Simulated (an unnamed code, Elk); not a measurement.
SnO$_{2}$: computed DOS

```
Sn O
1.0
     4.73735    0.00000    0.00000
     0.00000    4.73735    0.00000
     0.00000    0.00000    3.18640
Sn O
2 4
Direct
  0.00000 0.00000 0.00000
  0.50000 0.50000 0.50000
  0.30562 0.30562 0.00000
  0.19438 0.80562 0.50000
  0.69438 0.69438 0.00000
  0.80562 0.19438 0.50000
```

The cell comes from COD entry 2101853, which wasn't checked; take it as a given geometry.

No spin–orbit coupling, which matters for the heavy atoms here.

Level of theory: DFT, PBE, all-electron APW+lo, Dirac cores, scalar-relativistic bands in Elk 11.2.3 with local patches.

Numerical set-up: a Γ-centred 4×4×6 k mesh, Fermi–Dirac smearing of 0.0272 eV, R·Kmax = 7.5 on the mean sphere radius, lmax = 10, no spin polarisation; the unnamed code's LAPW agrees with Elk's plain run of this crystal within 0.15 eV in the gap (where the two part, Elk's levels and gaps are left out).

(1) Which of the resolved shells contributes most in the top eV of the valence band?

(2) Tabulate the density of states.

Results:

(1) O p, with 67 % of all states there; Sn d follows with 1 %.

(2) States per eV and cell, averaged over 0.4 eV, from -6.0 to 3.9 eV, with energies (bin centres) from the valence-band top; empty bins are left out. The partial columns, the largest 4 alone, are parts inside the muffin-tin spheres by angular momentum, or the part between the spheres (interstitial), summed over atoms of an element.
```json
{"E (eV)": "-5.9", "total": "0.93", "O p": "0.34", "interstitial": "0.36", "Sn p": "0.03", "Sn d": "0.02"}
{"E (eV)": "-5.5", "total": "0.82", "O p": "0.34", "interstitial": "0.33", "Sn p": "0.05", "Sn d": "0.01"}
{"E (eV)": "-5.1", "total": "1.95", "O p": "0.87", "interstitial": "0.81", "Sn p": "0.15", "Sn d": "0.02"}
{"E (eV)": "-4.7", "total": "2.60", "O p": "1.18", "interstitial": "1.09", "Sn p": "0.20", "Sn d": "0.03"}
{"E (eV)": "-4.3", "total": "3.05", "O p": "1.44", "interstitial": "1.25", "Sn p": "0.22", "Sn d": "0.04"}
{"E (eV)": "-3.9", "total": "4.25", "O p": "2.09", "interstitial": "1.70", "Sn p": "0.29", "Sn d": "0.05"}
{"E (eV)": "-3.6", "total": "3.43", "O p": "1.73", "interstitial": "1.34", "Sn p": "0.22", "Sn d": "0.05"}
{"E (eV)": "-3.2", "total": "3.09", "O p": "1.61", "interstitial": "1.19", "Sn p": "0.15", "Sn d": "0.06"}
{"E (eV)": "-2.8", "total": "2.74", "O p": "1.47", "interstitial": "1.05", "Sn p": "0.11", "Sn d": "0.05"}
{"E (eV)": "-2.4", "total": "2.84", "O p": "1.63", "interstitial": "0.96", "Sn p": "0.10", "Sn d": "0.08"}
{"E (eV)": "-2.0", "total": "4.97", "O p": "2.94", "interstitial": "1.66", "Sn p": "0.11", "Sn d": "0.15"}
{"E (eV)": "-1.6", "total": "4.98", "O p": "3.08", "interstitial": "1.63", "Sn p": "0.06", "Sn d": "0.15"}
{"E (eV)": "-1.2", "total": "7.23", "O p": "4.72", "interstitial": "2.24", "Sn p": "0.03", "Sn d": "0.19"}
{"E (eV)": "-0.9", "total": "7.80", "O p": "5.21", "interstitial": "2.41", "Sn p": "0.02", "Sn d": "0.11"}
{"E (eV)": "-0.5", "total": "3.05", "O p": "2.07", "interstitial": "0.94", "Sn p": "0.01", "Sn d": "0.02"}
{"E (eV)": "-0.1", "total": "0.31", "O p": "0.22", "interstitial": "0.09", "Sn p": "0.00", "Sn d": "0.00"}
{"E (eV)": "1.8", "total": "0.02", "O p": "0.00", "interstitial": "0.01", "Sn p": "0.00", "Sn d": "0.00"}
{"E (eV)": "2.2", "total": "0.05", "O p": "0.01", "interstitial": "0.02", "Sn p": "0.00", "Sn d": "0.00"}
{"E (eV)": "2.6", "total": "0.10", "O p": "0.02", "interstitial": "0.03", "Sn p": "0.00", "Sn d": "0.00"}
{"E (eV)": "3.0", "total": "0.18", "O p": "0.04", "interstitial": "0.05", "Sn p": "0.00", "Sn d": "0.00"}
{"E (eV)": "3.4", "total": "0.27", "O p": "0.07", "interstitial": "0.08", "Sn p": "0.00", "Sn d": "0.00"}
{"E (eV)": "3.8", "total": "0.36", "O p": "0.10", "interstitial": "0.11", "Sn p": "0.01", "Sn d": "0.00"}
```

Wall-clock times with 6 atoms in the input: unnamed code, 96 s on 2 threads of Arm Neoverse V2. The hosts were shared, so the times are rough. The unnamed code was a development build.
